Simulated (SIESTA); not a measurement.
## TlCl under changes of volume

One of the cells (28.179 Å³/atom); the others are scaled copies at fixed shape and fractional positions:

```
Tl Cl
1.0
     3.83400    0.00000    0.00000
     0.00000    3.83400    0.00000
     0.00000    0.00000    3.83400
Tl Cl
1 1
Direct
  0.00000 0.00000 0.00000
  0.50000 0.50000 0.50000
```

- Program: SIESTA 5.4.2
- Functional: PBE
- Potentials or basis: SG15 1.2 (PBE files) or PseudoDojo by element
- Basis: DZP (energy shift 0.002 Ry; radii capped at 9.5 bohr)
- Grid cutoff: 800 Ry
- Energy shift: 0.002 Ry
- k mesh: 7 × 7 × 7
- Occupations: fermi-dirac, width 0.05 eV
- Spin: no spin polarisation

| volume (Å³/atom) | energy over the lowest point (meV/atom) | pressure (GPa) | gap on the mesh (eV) |
| --- | --- | --- | --- |
| 26.488 | 24.94 | 3.3 | 2.47 |
| 27.052 | 14.88 | 2.4 | 2.50 |
| 27.615 | 8.04 | 1.5 | 2.52 |
| 28.179 | ? | ? | ? |
| 28.743 | 0.46 | 0.5 | 2.57 |
| 29.306 | 0.00 | -0.2 | 2.60 |
| 29.870 | 0.99 | -0.4 | 2.62 |

**Question.** What does the run at 28.179 Å³/atom give?

**Answer.** Energy over the lowest point 3.41 meV/atom; pressure 1.1 GPa; gap on the mesh 2.55 eV.

Worked out: A Birch-Murnaghan fit of order 3 (a polynomial in V^(-2/3)) to the other rows has its minimum at 29.23 Å³/atom with B0 = V·E''(V) = 26 GPa and B' = 4.9. It gives 3.15 meV/atom at 28.179 Å³/atom, against the run's 3.41, and -dE/dV = 1.0 GPa, against 1.1. A straight line through the other rows of the gap, of slope 1.25 eV per unit of ln V (its deformation potential), gives 2.55 eV, against the run's 2.55.

Energies are extrapolated to zero smearing.

Caveats: semicore shells carry a single zeta, which can move pressures by several GPa and volumes by a few percent; spin-orbit coupling is left out, which as a rule narrows the gap of such compounds by several tenths of an eV; an odd mesh through Γ misses points on the zone boundary, where band edges often lie; the basis of atomic orbitals isn't converged, which shifts pressures, moduli and gaps.

Run times: 7 timed runs behind this (PBE single point; inputs of 2 atoms) needed 65 to 76 s of wall time each (median 69 s), on one thread of Arm Neoverse V1. Launch command of the longest: `siesta TlCl.fdf > TlCl.out 2>&1`. The hosts were shared, so the times are rough.
